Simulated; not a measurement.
EuS:

```xyz
2
Lattice="0.0000 2.9785 2.9785 2.9785 0.0000 2.9785 2.9785 2.9785 0.0000" Properties=species:S:1:pos:R:3 pbc="T T T"
Eu    0.0000    0.0000    0.0000
S     2.9785    2.9785    2.9785
```

Base run:

```yaml
Program: an electronic-structure code
Functional: revPBE
Potentials_or_basis: built-in PAW
Cutoff: "420 eV (not typed: the program's choice for these potentials)"
k_mesh: 8 × 8 × 8
Occupations: fermi-dirac, width 0.05 eV
Spin: collinear spin, ferromagnetic start
Starting_moments: "[7.0, 0.0] μB"
```

Its results: band gap on the k mesh none (metal or under the smearing width); pressure -0.8 GPa; net moment 6.99 μB per cell; site moments Eu +6.77; S -0.07 μB.

The run is repeated on the same cell with these changes: functional from revPBE to r2SCAN; cutoff from 420 eV (not typed: the program's choice for these potentials) to 500 eV (not typed: the program's choice for these potentials). What comes out?

Band gap on the k mesh none (metal or under the smearing width); pressure -2.1 GPa; net moment 6.99 μB per cell; site moments Eu +6.81; S -0.07 μB.

Caveats: spin-orbit coupling is left out, which moves the levels of the heavy elements; a cell with one magnetic atom can't hold antiferromagnetic order, which such compounds often take; without U or exact exchange the f levels are misplaced, which can close gaps and shift moments and volumes; the PAW data sets come from PBE, with cores solved anew for the run's functional, which leaves a small shift of forces and pressure; the magnetic or orbital state may not be the lowest (some runs).

Wall times with 2 atoms in the input: revPBE band structure, 4.4 s; r2SCAN band structure, 8.3 s. They ran on 2 threads of Intel Xeon Platinum 8488C (Sapphire Rapids). Launch command: `dft run input.yaml --threads 2 --pin off --max-ram 5632MiB --backend cpu --events-out ev --progress --plain --runs-dir out`. This isn't a like-for-like benchmark. The hosts were shared, so the times are rough. The program was a development build.
